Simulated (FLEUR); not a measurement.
## Cu3Pd: equation of state with LDA

Crystal: Cu3Pd.

```
Pd Cu
1.0
     3.69000    0.00000    0.00000
     0.00000    3.69000    0.00000
     0.00000    0.00000    3.69000
Pd Cu
1 3
Direct
  0.00000 0.00000 0.00000
  0.50000 0.50000 0.00000
  0.50000 0.00000 0.50000
  0.00000 0.50000 0.50000
```

```
Program             : FLEUR MaX-R8.1 (later development tree)
Task                : equation of state
Functional          : LDA
Potentials or basis : all-electron
Basis               : FLAPW
Kmax                : 4.83 1/bohr
k mesh              : 7 × 7 × 7
Occupations         : fermi-dirac, width 0.05 eV
Spin                : no spin polarisation
```

```json
{
  "Equilibrium volume": "11.78 Å³/atom (rough: see the caveat)",
  "Bulk modulus": "200 GPa (rough)"
}
```

Energy against volume, from the lowest point:
| volume (Å³/atom) | energy (meV/atom) |
| --- | --- |
| 11.807 | 0.00 |
| 12.058 | 3.76 |
| 12.561 | 27.98 |
| 13.063 | 69.94 |
| 13.315 | 96.25 |

Caveat: the minimum lies near or beyond the end of the volumes run.
